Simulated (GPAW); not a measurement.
Runs of GPAW 26.7.0 on SnSe2. The structure is trigonal, space group P-3m1 (No. 164). The conventional cell has a = 3.811 Å, b = 3.811 Å, c = 6.136 Å, α = 90.00°, β = 90.00°, γ = 120.00°. Sn (site symmetry -3m) is surrounded by 6 Se at 2.68 Å. Se (site symmetry 3m) has 3 Sn at 2.68 Å as nearest neighbours. 

```csv
task,level,potentials or basis,cell,k mesh,cutoff (eV),smearing,maxiter,optimizer,fmax,max steps,response ecut,gap on the mesh (eV),pressure (GPa)
relaxation of cell and atoms,SCAN+D3,"GPAW PAW data sets (gpaw-data 1.2.1), pw",relaxed,6 × 6 × 3,600,fermi-dirac 0.05 eV,150,FIRE,0.01 eV/Å,60,-,0.98,0.0
dielectric tensor,AM05,"PAW data sets generated in the run's folder for this functional, pw",as given,7 × 7 × 4,500,fermi-dirac 0.001 eV,150,-,-,-,80 eV,0.79,-
single point,LDA,"the program's PAW data sets (release 1.2.1) made for this functional, pw",as given,7 × 7 × 4,500,fermi-dirac 0.05 eV,120,-,-,-,-,0.68,(a)
dielectric tensor,LDA,"the program's PAW data sets (release 1.2.1) made for this functional, pw",as given,7 × 7 × 4,500,fermi-dirac 0.001 eV,150,-,-,-,80 eV,0.68,-
dielectric tensor,RPBE,"the program's PAW data sets (release 1.2.1) made for this functional, pw",as given,7 × 7 × 4,500,fermi-dirac 0.001 eV,150,-,-,-,80 eV,0.90,-
```

Alike in all rows: no spin polarisation.

Question: Fill in the values left out.

Answer: (a) 0.3.

Caveats: spin-orbit coupling is left out, which moves the levels of the heavy elements; the long-wavelength limit can be off by a per cent or two (some runs); an odd mesh through Γ misses points on the zone boundary, where band edges often lie (some runs); this functional lacks dispersion, which binds the layers, so the pressure and a relaxed spacing across them are unreliable (some runs); the real-space grid changes only in steps as the cell moves (some runs); the PAW data sets were made with another functional, which shifts forces and pressure a little (some runs); the cutoff is short for stress and forces, so pressures can be off by a GPa or more (some runs).

A k mesh can miss the band edges, and the runs leave out spin-orbit coupling on Se, Sn.

Runs at the PBE level aren't shown here.

Cost: 5 timed runs behind this (inputs of 3 atoms) took 15 s to 20 min of wall time each (median 5 min), on one thread of AMD EPYC 9R45 (Zen 5) or Arm Neoverse V2. For example: LDA single point, 15 s; SCAN+D3 cell relaxation, 20 min. This isn't a like-for-like benchmark. The hosts were shared, so the times are rough.
